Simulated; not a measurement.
# Ta₄N₅ under pressure: fit and missing row

Ta₄N₅, I4/m, a = 6.892 Å, c = 4.287 Å. The structure is a Materials Project entry; whether it is the stable form wasn't checked. The program: PBE, PAW, 420 eV, Γ-centred 10×10×10 mesh on 9 atoms, Gaussian smearing 0.10 eV; no spin polarisation. Cell and atoms are relaxed at each pressure, and no other structure is tried, so the rows at high pressure may lie past a change of phase.

```tsv
V (Å³/atom)	P (GPa)
?	25.01
10.889	12.00
11.162	4.00
11.274	1.02
11.313	0.00
11.353	-1.04
```

Problem. Take V0 = 11.313 Å³/atom, fit the third-order Birch–Murnaghan form to the other rows, and predict the missing volume.

Solution. With the Eulerian strain f = ½[(V0/V)^(2/3) − 1] and y = P/[3f(1 + 2f)^(5/2)], the form is the line y = B0 + 1.5 B0 (B0′ − 4) f. Rows (f, y): 0.01290, 290.9; 0.00450, 289.7; 0.00115, 294.0; -0.00118, 295.5. Means f = 0.004342, y = 292.52; Σ(Δf)² = 0.0001139, ΣΔfΔy = -0.03549; the slope is their ratio. y = 293.9 − 311.5 f GPa, so B0 = 293.9 GPa and B0′ = 4 + 2 × (-311.5)/(3 × 293.9) = 3.29. P = 25.01 GPa is met at f = 0.02572 (y = 285.89), so V = V0 (1 + 2f)^(−3/2) = 10.493 Å³/atom. The run gave 10.507 Å³/atom, so the fit is 0.014 Å³/atom too low, 1.7 % of the span of the series, against an rms of 0.001 Å³/atom on the fitted rows. The row lies outside the fitted range. A fourth-order term fitted to the same rows gives P = 26.67 GPa at this row's volume (the line 24.51, the run 25.01), no gain. With a term in f² added B0′ becomes 1.14, so this figure hangs on the form.

The cell has an odd number of electrons and ran without spin polarisation, so a magnetic or disproportionated state may lie lower. Spin–orbit coupling is left out, which can shift energies with elements as heavy as these.

Cost: 6 runs of about 26 core-minutes in all, on Intel Xeon Platinum 8259CL (Skylake/Cascade Lake) (shared hosts).